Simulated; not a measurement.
## Two inputs for LuVO4

Cell: an entry of the Crystallography Open Database (COD) (listed for 773 K), ions relaxed with PBE at fixed cell.

```cif
data_LuVO4
_symmetry_space_group_name_H-M 'I4_1/amd:1'
_symmetry_Int_Tables_number 141
_cell_length_a 7.0340
_cell_length_b 7.0340
_cell_length_c 6.2643
_cell_angle_alpha 90.000
_cell_angle_beta 90.000
_cell_angle_gamma 90.000
loop_
_atom_site_label
_atom_site_type_symbol
_atom_site_symmetry_multiplicity
_atom_site_Wyckoff_symbol
_atom_site_fract_x
_atom_site_fract_y
_atom_site_fract_z
Lu Lu 4 a 0.0000 0.5000 0.2500
V V 4 b 0.0000 0.0000 0.5000
O O 16 h 0.0000 0.1875 0.3251
```

One atom of each set is listed; the run and its k-mesh use a cell of 12 atoms with edges of 5.88, 5.88, 5.88 Å.

Reference run. Level of theory: DFT, PBE, plane waves and PAW, scalar-relativistic, 420 eV cutoff, Γ-centred 4×4×4 k-points, Fermi–Dirac smearing 0.02 eV.

Question: The input is changed as follows: `total_charge`: not typed → -1; `hamiltonian.pseudopotentials`: {kind: paw} → {kind: paw, source: jth}; `scf.occupations.width`: 0.02 → 0.01. What happens to V_zz (10²¹ V/m²) and η?

Answer: 

```
site  V_zz reference  η reference  V_zz changed  η changed
  Lu           14.37         0.00         16.89       0.00
   V           -3.40         0.00         -2.90       0.00
   O           -2.01         0.88         -1.96       0.51
```

The largest change of V_zz is on Lu, from 14.37 to 16.89. In per cent, |V_zz| changes by +18 on Lu, -15 on V, -3 on O (all sites that start above 2). Where |V_zz| stays above 0.1, η moves most on O, from 0.88 to 0.51. The cutoff that the program takes moves with it, from 420 to 1410 eV. The changed run reads another set of PAW files. The changed cell holds a charge of -1 on a uniform background, so it isn't the neutral crystal. It has an odd number of electrons and no spin polarisation, so the extra carrier is shared by both spins and spread out, where a real one carries spin and can localise. At these positions, which the reference run relaxed to, the changed run has forces up to 1.0 eV/Å, so its atoms aren't at their own equilibrium. The gap no longer holds the Fermi energy in the changed run, so its gradients also hang on the k-mesh and the smearing. New warnings: cores frozen at nuclei, radial quadrature taken.

On the reference run: Without spin–orbit coupling the gradients at and beside Lu can be off by some per cent, at some sites by more.

Of two timed runs behind this (inputs of 12 atoms), the shorter took 43 s of wall time and the longer 94 s, on one thread of Arm Neoverse V1. Launch command: `dft run input.yaml --threads 1 --pin off --max-ram 3072MiB --backend cpu --events-out ev --progress --plain --runs-dir out`. The hosts were shared, and the program was a development build.
